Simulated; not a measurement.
# Bands of HgPt

```
CELL_PARAMETERS angstrom
3.02366 0.00000 0.00000
0.00000 3.02366 0.00000
0.00000 0.00000 3.98766
ATOMIC_POSITIONS crystal
Hg 0.00000 0.00000 0.00000
Pt 0.50000 0.50000 0.50000
```

Atoms are numbered in the order listed.

Structure from Materials Project entry mp-623 (possibly hypothetical), not relaxed further.

No spin–orbit coupling, which matters for the heavy atoms here.

The calculation used DFT, PBE, all-electron LAPW, scalar-relativistic.

Sampling and basis: a Γ-centred 12×12×9 k mesh, Fermi–Dirac smearing of 0.05 eV, basis error target 1 meV/atom, no spin polarisation.

Points in fractions of the reciprocal vectors of this cell: Γ (0, 0, 0), X (0, 0.5, 0), M (0.5, 0.5, 0), Z (0, 0, 0.5), R (0, 0.5, 0.5), A (0.5, 0.5, 0.5). The path joins them by straight lines in the order Γ–X–M–Γ–Z–R–A–Z–X; legs that retrace an earlier one aren't tabulated. Energies are in eV from the Fermi level.

**Question.** List the levels at R between -8 and 6 eV.

**Answer.** -7.03, -6.72, -6.63, -4.34, -3.25, -1.52, -1.45, -1.08, -1.00, -0.86, 2.27, 2.85.

**Question.** List the levels at A between -8 and 6 eV.

**Answer.** -7.49 (×2), -6.29, -5.52, -4.41, -3.93 (×2), -1.54, 0.06, 1.61, 4.87, 5.70 (×2), 5.77 (×2).

**Question.** List the levels at X between -8 and 6 eV.

**Answer.** -7.94, -7.47, -7.05, -6.82, -6.41, -5.37, -3.63, -3.42, -3.33, -2.08, -1.49, 0.84.

**Question.** What is the band gap?

**Answer.** none: bands cross the Fermi level, a metal.

Cost: the run behind this (2 atoms in its input) took 43 s of wall time on one thread of Intel Xeon 6975P-C (Granite Rapids). Launch command: `dft run input.yaml --threads 1 --pin off --max-ram 2048MiB --backend cpu --events-out ev --progress --plain --runs-dir out`. The host was shared, so the time is rough. The program was a development build.
